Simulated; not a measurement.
# GaAs: the change of pressure with volume scale

Free energy against uniform scaling of the volume at fixed shape and fractions; periodic cell, basis, potentials, k mesh and filling as listed. The results are calculated, by an electronic-structure code.

The cell before it is scaled or strained (space group Pmm2, No. 25):
```
GaAs
1.0
      2.6840     0.0000     0.0000
      0.0000     5.2870     0.0000
      0.0000     0.0000     2.8315
Ga As
1 1
Direct
  0.00000 0.50000 0.64939
  0.00000 0.00000 0.00061
```

Settings of every row: functional PBE; dispersion none; potentials PAW; wave cutoff 420 eV; density cutoff 1680 eV; k mesh 8x4x8; k shift 0x0x0; occupations fermi dirac; smearing width 0.05 eV; spin none; SCF threshold exponent -10.

Limits: coarse k mesh, up to 40 meV an atom off; the cell comes from a prototype or a list of computed structures and needn't be the stable phase.

| row | volume scale | V (Å³/atom) | pressure (GPa) | energy above lowest point (meV/atom) |
| --- | --- | --- | --- | --- |
| 1 | 0.9406 | 18.897 | 2.86 | 6.5 |
| 2 | 0.9703 | 19.493 | ? | ? |
| 3 | 1 | 20.09 | -1.07 | 0.7 |
| 4 | 1.0297 | 20.687 | -2.59 | 7.6 |
| 5 | 1.0594 | 21.283 | -3.88 | 19.7 |

Question: what pressure should row 2 give?

Worked fit of pressure. Take u = (V_r/V)^(2/3) − 1 with V_r = 20.389 Å³ an atom, which is twice the finite (Eulerian) strain; such expansions in the strain, on which the Birch-Murnaghan equation of state is built, carry the rest volume and the bulk modulus. The shown rows have u = 0.05197, 0.0099, -0.00963, -0.0282. Least squares give pressure = −1.865 + 78.25 × u + 243.3 × u² GPa; a straight line predicts inner rows, each left out in turn, worse (root mean square 0.24 against 0.011 GPa). The rows lie off it by 0.00, 0.00, 0.01, 0.00. The pressure vanishes at u = 0.0223, or V = 19.73 Å³ an atom, and there the bulk modulus at fixed shape and fractions is B = −V dP/dV = (2/3)(1 + u) dP/du = 60.7 GPa. Letting shape and atoms relax would as a rule lower it, by much in layered, chain or molecular crystals. The withheld row has u = 0.03041, so the fit gives −1.865 + 78.25 × (0.03041) + 243.3 × (0.03041)² = 0.74 GPa.

The calculation gave 0.72 GPa. The fit lies 0.02 GPa (2.8 % of the value, 0.3 % of the column's range) above it; its largest miss of a shown row is 0.01 GPa.

The other values of row 2: energy above lowest point 0 meV/atom.

Timing: 5 timed runs behind this (inputs of 2 atoms) took 5.9 to 6.9 s of wall time each (median 6.2 s), on one thread of Arm Neoverse V1. The hosts were shared, and the program was a development build.
